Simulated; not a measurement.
Runs of the program on SbAs. It takes space group R3m (No. 160, trigonal). The conventional cell has a = 4.065 Å, b = 4.065 Å, c = 11.150 Å, α = 90.00°, β = 90.00°, γ = 120.00°. Sb (site symmetry 3m) has 3 As at 2.73 Å as nearest neighbours. As (site symmetry 3m) is surrounded by 3 Sb at 2.73 Å. The cell is a database's computed one.

| screening (1/Å) | gap on the mesh (eV) | pressure (GPa) | largest force (eV/Å) |
| --- | --- | --- | --- |
| 0.1 | 0.41 | -1.5 | 0.40 |
| 0.2 | 0.23 | -1.3 | 0.36 |
| 0.6 | 0.19 | -0.3 | (d) |
| 0.15 | (b) | -1.4 | 0.38 |
| 0.3 | - | (c) | 0.31 |
| 0.4 | - | -0.8 | (a) |

Alike in all rows: task single point; level HSE06 form with a typed share of exact exchange; potentials or basis built-in PAW; no spin polarisation; cell as given; k mesh 4 × 4 × 4; cutoff (eV) 420; smearing fermi-dirac 0.05 eV; the mesh is coarse, so values aren't converged.

Problem. Fill in the values left out.

Solution. (a) 0.27; (b) 0.30; (c) -1.1; (d) 0.20.

Caveats: all runs use coarse meshes; the PAW data sets come from PBE, with cores solved anew for the run's functional, which leaves a small shift of forces and pressure; the thresholds are loose for stress; spin-orbit coupling is left out, which moves the levels of the heavy elements (some runs).

A k mesh can miss the band edges, and the runs leave out spin-orbit coupling on As, Sb.

Time and hardware: 6 timed runs behind this (inputs of 2 atoms) took 14 to 17 s of wall time each (median 16 s), on 2 threads of Arm Neoverse V2. Launch command: `dft run input.yaml --threads 2 --pin off --max-ram 5632MiB --backend cpu --events-out ev --progress --plain --runs-dir out`. The hosts were shared with other jobs. The program was a development build.
